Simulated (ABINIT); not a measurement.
Runs of ABINIT 10.8.3 (patched build) on As. It takes space group R-3m (No. 166, trigonal). Conventional cell: a = 3.762 Å, b = 3.762 Å, c = 10.542 Å, α = 90.00°, β = 90.00°, γ = 120.00°. As (site symmetry 3m) has 3 As at 2.51 Å as nearest neighbours. 

| task | level | potentials or basis | k mesh | cutoff (eV) | stop of the response cycle (tolvrs) | q points | q points (reduced) | fine-grid cutoff | gap on the mesh (eV) | pressure (GPa) | largest force (eV/Å) |
| --- | --- | --- | --- | --- | --- | --- | --- | --- | --- | --- | --- |
| phonons at a zone-boundary q | LDA | JTH PAW LDA v2.0 sp | 8 × 8 × 8 | 272 | 1e-08 | ["L"] | [[0.5, 0.0, 0.0]] | 544.228 eV | none | -1.3 | 0.29 |
| single point | PBE | PseudoDojo NC SR PBE v0.4.1 standard | 7 × 7 × 7 | 1088 | - | - | - | - | none | (a) | (b) |
| positron lifetime | PBEsol | JTH PAW PBE v2.0 | 6 × 6 × 6 | 354 | - | - | - | 707.496 eV | none | 0.3 | 0.30 |
| single point | PBE | JTH PAW PBE v2.0 | 7 × 7 × 7 | 354 | - | - | - | 707.496 eV | none | 3.7 | 0.41 |
| positron lifetime | LDA | JTH PAW LDA v2.0 sp | 6 × 6 × 6 | 272 | - | - | - | 544.228 eV | none | -1.4 | 0.20 |

Alike in all rows: no spin polarisation; cell as given; smearing fermi-dirac 0.05 eV.

Question: Fill in the values left out.

Answer: (a) 3.5; (b) 0.40.

Caveats: the cutoff is short for stress, so the pressure is rough (some runs); this set keeps more shells in the core, which shifts pressures and gaps (some runs); the PAW basis is incomplete for the positron (some runs); the PAW data sets were made with another functional, which shifts forces and pressure a little (some runs).

A k mesh can miss the band edges, and the runs leave out spin-orbit coupling on As.

A gap of «none» marks a metal or a gap under the smearing width.

The runs don't all hold the same shells in valence.

Cost: 5 timed runs behind this took 3.6 s to 1.8 min of wall time each (median 13 s), on 1 to 4 threads or MPI ranks of various AMD EPYC, Arm Neoverse and Intel Xeon processors. Launch command of the longest: `abinit run.abi > log 2>&1`. The hosts were shared with other jobs, which can slow a run.
